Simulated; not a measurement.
Sn2Ir:

```
Ir Sn
1.0
     0.00000    3.16900    3.16900
     3.16900    0.00000    3.16900
     3.16900    3.16900    0.00000
Ir Sn
1 2
Direct
  0.00000 0.00000 0.00000
  0.75000 0.75000 0.75000
  0.25000 0.25000 0.25000
```

* Program: an electronic-structure code
* Task: relaxation of cell and atoms
* Functional: BLYP
* Dispersion: D4
* Potentials or basis: built-in PAW
* Cutoff: 420 eV (not typed: the program's choice for these potentials)
* k mesh: 7 × 7 × 7
* Occupations: fermi-dirac, width 0.05 eV
* Spin: no spin polarisation

At the start: volume 21.22 Å³/atom.

Question: How do energy, volume and symmetry change on relaxing?

Answer: It ends after 4 steps and the volume is 22.02 Å³/atom (+3.8 %); space group Fm-3m (No. 225, to 0.05 Å).

Step by step:
| step | energy change (eV) | largest force (eV/Å) | volume (Å³) |
| --- | --- | --- | --- |
| 1 | 0.0000 | 0.0000 | 63.65 |
| 2 | -0.0291 | 0.0000 | 66.25 |
| 3 | -0.0294 | 0.0000 | 66.05 |
| 4 | -0.0304 | 0.0000 | 66.05 |

Final structure:
```cif
data_structure
_symmetry_space_group_name_H-M 'P 1'
_symmetry_Int_Tables_number 1
_cell_length_a 4.5373
_cell_length_b 4.5373
_cell_length_c 4.5373
_cell_angle_alpha 60.000
_cell_angle_beta 60.000
_cell_angle_gamma 60.000
_cell_volume 66.05
loop_
_atom_site_label
_atom_site_type_symbol
_atom_site_fract_x
_atom_site_fract_y
_atom_site_fract_z
_atom_site_occupancy
Ir1 Ir 0.00000 0.00000 0.00000 1
Sn1 Sn 0.75000 0.75000 0.75000 1
Sn2 Sn 0.25000 0.25000 0.25000 1
```

Caveat: the plane-wave basis is chosen anew once the cell has moved, so the energies of steps on either side of that aren't comparable; pairwise dispersion overbinds metals, which lowers pressure and volume; the PAW data sets come from PBE, with cores solved anew for the run's functional, which leaves a small shift of forces and pressure.

Run time: a run of the BLYP+D4 cell relaxation behind this (3 atoms in its input) took 8 s of wall time on one thread of Intel Xeon at 2.3 GHz, with a peak memory of 0.4 GiB. Launch command: `dft run input.yaml --threads 1 --pin off --max-ram 3584MiB --backend cpu --events-out ev --progress --plain --runs-dir out`. The host was shared, so the time is rough. The program was a development build.
